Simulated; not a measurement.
Level of theory: DFT, r²SCAN, scalar-relativistic, collinear spin; plane waves to 500 eV with PAW datasets, Γ-centred 14×7×12 mesh, 0.05 eV Gaussian smearing. The datasets are the program's generated set soft_2.

The calculation on XB2, where X is one element, gave:

| Quantity | Value |
| --- | --- |
| Space group | Cmmm (No. 65) |
| Conventional cell | a = 2.981 Å, b = 5.109 Å, c = 3.081 Å, α = 90.00°, β = 90.00°, γ = 90.00° |
| Volume | 7.82 Å³/atom |
| Band gap | zero (metallic) |
| Density of states at the Fermi level | 0.38 states/(eV·atom) |
| Magnetic state | antiferromagnetic |
| Site spin moments | X 1.91, -1.91 μB |
| Spin moment of the cell | 0.00 μB |
| Bader charges | X 1.14; B -0.57 e |
| Formation energy from the elements (0 K, uncorrected) | -0.35 eV/atom |
| Bulk modulus (Birch–Murnaghan) | 220 GPa |
| Pressure derivative B0′ | 4.6 |

Sites: X on 2a, B on 4j.

Task: Which element is X?
A. Cr
B. Ti
C. Mn
D. Fe

Result: A. X is Cr, so the compound is CrB2.

The chain of runs began from a cell as deposited in COD, expanded in volume.

The moments change along the equation of state, so B0 holds a magnetic softening and is less sure. The run wasn't fully tested for a lower electronic state. Site moments are of spin, integrated over atomic spheres.

Timing: 6 of the runs behind this (inputs of 6 atoms) took 2 to 3.2 min of wall time each (median 2.5 min), on 4 threads of Arm Neoverse V1. Launch command: `dft run input.yaml --threads 4 --pin off --max-ram 7168MiB --backend cpu --events-out ev --progress --plain --runs-dir out`. The hosts were shared, and the program was a development build.
